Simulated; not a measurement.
Crystal: Fe.

```
CELL_PARAMETERS angstrom
2.41537 0.00000 0.00000
1.20126 2.35867 0.00000
0.00726 -0.00016 4.27309
ATOMIC_POSITIONS crystal
Fe 0.13700 0.22948 0.25000
Fe 0.86300 0.77052 0.75000
```

This isn't the form of Fe at room conditions, which is bcc.

Base run:

| Item | Value |
| --- | --- |
| Program | unnamed code |
| Functional | PBEsol |
| Potentials or basis | built-in PAW |
| Cutoff | 420 eV (not typed: the program's choice for these potentials) |
| k mesh | 10 × 9 × 5 |
| Occupations | fermi-dirac, width 0.05 eV |
| Spin | collinear spin, ferromagnetic start |
| Starting moments | [2.25, 2.25] μB |
| Fixed moment | 4.5 μB |

Its results: pressure -16.8 GPa; site moments Fe +2.27 μB; largest force 0.055 eV/Å.

Problem. After a change of settings the same cell gave: pressure 0.5 GPa; site moments Fe +2.93 μB; largest force 0.121 eV/Å. Which change was it?
A. fixed moment from 4.5 μB to 1.5 μB; moments at the start from [2.25, 2.25] to [0.75, 0.75]
B. fixed moment from 4.5 μB to 9 μB; moments at the start from [2.25, 2.25] to [4.5, 4.5]
C. fixed moment from 4.5 μB to 6 μB; moments at the start from [2.25, 2.25] to [3.0, 3.0]
D. fixed moment from 4.5 μB to 7.5 μB; moments at the start from [2.25, 2.25] to [3.75, 3.75]

Solution. C.

Caveats: the total moment is fixed, so each spin has its own Fermi level; the PAW data sets come from PBE, with cores solved anew for the run's functional, which leaves a small shift of forces and pressure; the thresholds are loose for stress.

Time and hardware: 7 timed runs behind this (PBEsol single point; inputs of 2 atoms) took 6.7 to 10 s of wall time each (median 8.1 s), on 2 threads of Arm Neoverse V2. Launch command: `dft run input.yaml --threads 2 --pin off --max-ram 5632MiB --backend cpu --events-out ev --progress --plain --runs-dir out`. The hosts were shared, and the program was a development build.
